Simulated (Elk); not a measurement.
**Momentum density of SnO (P4/nmm)**

```
Sn O
1.0
     3.79860    0.00000    0.00000
     0.00000    3.79860    0.00000
     0.00000    0.00000    4.84080
Sn O
2 2
Cartesian
  1.8993 0.0000 1.1468
  0.0000 1.8993 3.6940
  0.0000 0.0000 0.0000
  1.8993 1.8993 0.0000
```

Computed, not measured; unless marked otherwise by PBEsol, all-electron APW+lo in Elk 11.2.3 with local patches, scalar-relativistic. k mesh 6×6×6, Fermi-Dirac smearing of 0.027 eV, RKmax 7.5. Cell and positions are as listed in the database, not relaxed.

The momentum density of the 52 electrons in bands (cores left out) is summed up to 8 bohr⁻¹ and integrated over planes: J(p) = ∬ ρ(p) d²p⊥, in electrons a cell per bohr⁻¹, impulse approximation, no correlation correction.

**Question.** What are the directional profiles (Cartesian directions)?

**Answer.** 

```
p (bohr⁻¹)    J[x]    J[z]
      0.00  16.896  16.841
      0.25  16.187  16.085
      0.50  14.328  14.385
      0.75  11.783  11.868
      1.00   9.553   9.515
      1.25   7.759   7.743
      1.50   6.476   6.496
      1.75   5.369   5.376
      2.00   4.305   4.330
      2.25   3.409   3.441
      2.50   2.663   2.672
      2.75   2.029   2.023
      3.00   1.521   1.521
      3.25   1.131   1.125
      3.50   0.826   0.820
      3.75   0.598   0.600
      4.00   0.438   0.438
```

**Question.** How many electrons have |p| along the first direction under 4 bohr⁻¹, and how large is the anisotropy?

**Answer.** Twice the area under J[x] is 48.30 (the cutoff trims the planes, and the coarse grid in p adds an error of a per cent or so) of 52; the rest lies at higher momentum, in the tails that orthogonality to the cores and any tightly bound shells give, or beyond the cutoff. Against J[x], the largest difference is J[z] − J[x] near p = 0.25, -0.102, or -0.6 % of J(0).

Known limits: this read-out of Elk was held against a second program or published values on a few crystals only; momentum cutoff trims the tails of tight shells.

Timing: the Elk run behind this (4 atoms in its input, one SCF iteration) took 2 min of wall time on 2 threads of Intel Xeon 6975P-C (Granite Rapids). Command: `OMP_NUM_THREADS=2 elk`. The host was shared with other jobs.
